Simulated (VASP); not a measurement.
Runs of VASP 6.6.1 on AcBr3. The structure is hexagonal, space group P6_3/m (No. 176). Conventional cell: a = 8.070 Å, b = 8.070 Å, c = 4.690 Å, α = 90.00°, β = 90.00°, γ = 120.00°. Ac (site symmetry -6) has 9 Br at 3.20 to 3.22 Å as nearest neighbours. Br (site symmetry m) has 3 Ac at 3.20 to 3.22 Å and 4 Br at 3.62 Å as nearest neighbours. 

```csv
task,level,potentials or basis,cell,cutoff (eV),smearing,optimiser,monkhorst-Pack mesh,other keys,gap on the mesh (eV),pressure (GPa),largest force (eV/Å)
optical spectrum,LDA,"VASP PAW LDA potentials, release 64 (Ac, Br)",as given,520,fermi-dirac 0.02 eV,-,-,-,3.78,-2.9,0.38
single point,PBE,"VASP PAW PBE potentials, release 64 (Ac, Br)",as given,520,gaussian 0.02 eV,-,-,-,(c),0.7,0.20
relaxation of cell and atoms,AM05,"VASP PAW PBE potentials, release 64 (Ac, Br)",relaxed from: volume scaled by 1.04,580,gaussian 0.05 eV,vasp,-,-,(b),0.0,-
electric field gradients,revPBE+D3(BJ),"VASP PAW PBE potentials, release 64 (Ac, Br)",as given,520,gaussian 0.05 eV,-,yes,shifted = yes,-,-0.8,(a)
```

Alike in all rows: no spin polarisation; k mesh 4 × 4 × 6.

Task: Estimate the missing entries.

Result: (a) 0.17; (b) 4.08; (c) 3.99.

Caveats: spin-orbit coupling is left out, which moves the levels of the heavy elements; the PAW data sets were made with another functional, which shifts forces and pressure a little (some runs); spectra need much finer meshes, so this one isn't converged (some runs); independent-particle spectra lack excitons (some runs).

A k mesh can miss the band edges, and the runs leave out spin-orbit coupling on Ac, Br.

Cost: 4 timed runs behind this (inputs of 8 atoms) took 4.1 to 32 min of wall time each, on one MPI rank of Intel Xeon 6975P-C (Granite Rapids). For example: PBE single point, 8.7 min; AM05 cell relaxation, 32 min. The times give a sense of scale, and aren't a controlled comparison. The hosts were shared with other jobs, which can slow a run.
